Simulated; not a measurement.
Runs of the program on LuSb. The structure is cubic, space group Fm-3m (No. 225). Conventional cell: a = 6.079 Å, b = 6.079 Å, c = 6.079 Å, α = 90.00°, β = 90.00°, γ = 90.00°. Around Lu (site symmetry m-3m) lie 6 Sb at 3.04 Å. Sb (site symmetry m-3m) has 6 Lu at 3.04 Å as nearest neighbours. The cell is a database's computed one.

| task | level | q mesh | points for each segment of the path | atoms under strain | gap on the mesh (eV) | pressure (GPa) |
| --- | --- | --- | --- | --- | --- | --- |
| phonons | PBEsol | 2 × 2 × 2 | 8 | - | none | - |
| elastic constants | PBEsol | - | - | relaxed | none | (a) |
| elastic constants | PBE | - | - | relaxed | none | 0.5 |
| phonons | PBE | 2 × 2 × 2 | 8 | - | none | - |

Alike in all rows: potentials or basis built-in PAW; no spin polarisation; cell as given; k mesh 6 × 6 × 6; cutoff (eV) 420; smearing fermi-dirac 0.05 eV.

Q: Estimate the missing entries.

A: (a) -2.5.

Caveats: the PAW data sets come from PBE, with cores solved anew for the run's functional, which leaves a small shift of forces and pressure (some runs); some levels weren't fully converged (some runs); elastic constants of metals need much finer meshes, so these are rough (some runs).

A k mesh can miss the band edges, and the runs leave out spin-orbit coupling on Lu, Sb.

A gap of «none» marks a metal or a gap under the smearing width.

Wall-clock times: PBEsol elastic-constant run (2 atoms), 8.6 s; PBE elastic-constant run (2 atoms), 8.6 s; PBEsol phonon run, 31 s; PBE phonon run, 32 s. They ran on 2 threads of Intel Xeon Platinum 8259CL (Skylake/Cascade Lake). Each time covers all that its run computed. The hosts were shared with other jobs. The program was a development build.
